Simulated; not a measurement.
Space group I4/mmm (No. 139). a = 4.249 Å, b = 4.249 Å, c = 11.643 Å, α = 90.00°, β = 90.00°, γ = 90.00°
```json
{"atom": "Ba", "site": "2a", "symmetry": "4/mmm", "x": "0.0000", "y": "0.0000", "z": "0.0000"}
{"atom": "Cu", "site": "4d", "symmetry": "-4m2", "x": "0.5000", "y": "0.0000", "z": "0.2500"}
{"atom": "As", "site": "4e", "symmetry": "4mm", "x": "0.5000", "y": "0.5000", "z": "0.1397"}
```

Equation of state of this BaCu$_{2}$As$_{2}$ structure (not necessarily the ground state), with shape and atoms relaxed at each volume where symmetry leaves them free. It has no gap at any of these volumes. Level of theory: DFT PBE, scalar-relativistic, plane waves, PAW.

Cutoff 420 eV; k points 12×12×12 on the computed 5-atom cell (Γ-centred); Gaussian smearing, width 0.10 eV; no spin polarisation.

```csv
V (Å³/atom),E − E(largest V) (meV/atom),P (GPa)
19.133,22.83,6.48
19.764,2.64,3.91
20.395,-8.24,1.77
21.026,-11.46,0.02
21.656,-8.47,-1.52
22.287,0.00,-2.79
```

Question: Fit a third-order Birch–Murnaghan equation to E(V).

Answer: V0 = 21.01 Å³/atom, B0 = 54 GPa, B0' = 5.2.

Spin-orbit coupling is left out, which matters for the bands of heavy elements.

Wall-clock times with 5 atoms in the input, where recorded: PBE fixed-volume relaxation (5 runs), 2.4 to 2.9 min each; PBE cell relaxation, 2.7 min. They ran on 2 threads of Arm Neoverse V2. This isn't a like-for-like benchmark. The hosts were shared, so the times are rough. The program was a development build.
